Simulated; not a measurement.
Method: DFT PBE, scalar-relativistic, plane waves, PAW. Settings: cutoff 420 eV, Γ-centred meshes spaced at most about 0.3 Å⁻¹, and about 0.25 Å⁻¹ or finer for metals (2π included), Gaussian smearing. No spin polarisation.

Temperature and zero-point effects are left out.

Two forms of SnSeS were relaxed alike.

A.

```
Sn Se S
1.0
     3.92405    0.00000    0.00000
     0.00000    3.92405    0.00000
     0.00000    0.00000    9.40658
Sn Se S
2 2 2
Direct
  0.50000 0.00000 0.67272
  0.00000 0.50000 0.32728
  0.00000 0.00000 0.00000
  0.50000 0.50000 0.00000
  0.50000 0.00000 0.38642
  0.00000 0.50000 0.61358
```

B.

```
Sn Se S
1.0
     3.95542    0.00000    0.00000
    -1.97771    3.42549    0.00000
     0.00000    0.00000   10.54578
Sn Se S
2 2 2
Direct
  0.00000 0.00000 0.68629
  0.00000 0.00000 0.31371
  0.66667 0.33333 0.00000
  0.66667 0.33333 0.50000
  0.33333 0.66667 0.17964
  0.33333 0.66667 0.82036
```

Task: Which form is favoured at zero pressure, and by what margin per atom?

Result: A is lower, by 177 meV/atom. A has space group P4/nmm (No. 129), 24.1 Å³/atom and no gap on its mesh; B has space group P-6m2 (No. 187), 23.8 Å³/atom and no gap. Counting S or Se atoms around Sn (for each partner element, those within 1.25 times its shortest distance or 1.15 times the sum of covalent radii, where it is the nearest in units of that sum or under 1.3), A has Sn 5 and B has Sn 6. In A, around Sn lie 5 S at 2.69–2.83 Å; Se has 4 Se at 2.77 Å; S is surrounded by 5 Sn at 2.69–2.83 Å. In B, around Sn lie 3 S at 2.69 Å and 3 Se at 3.01 Å; Se on its first site has 6 S at 2.97 Å; around S lie 3 Sn at 2.69 Å and 3 Se at 2.97 Å; 1 more site not described. Both come from invented guesses. The lowest form computed isn't among them: it has space group P3m1 (No. 156), 28.6 Å³/atom, is reached from a Materials Project cell and lies 143 meV/atom below the best shown. Checks on A: imaginary modes on a 2×2×1 q mesh (to 75i cm⁻¹).

No dispersion correction is applied, so the spacing and binding between layers, chains or molecules are poorly described (P4/nmm, P-6m2), and this can change margins and order among such cells. The zero gap of P-6m2 may come from the functional, which often closes small gaps. Cells relaxed within their symmetry can be saddle points. Some structure types and database cells were kept out of the candidates from the start, so a known form may be missing.
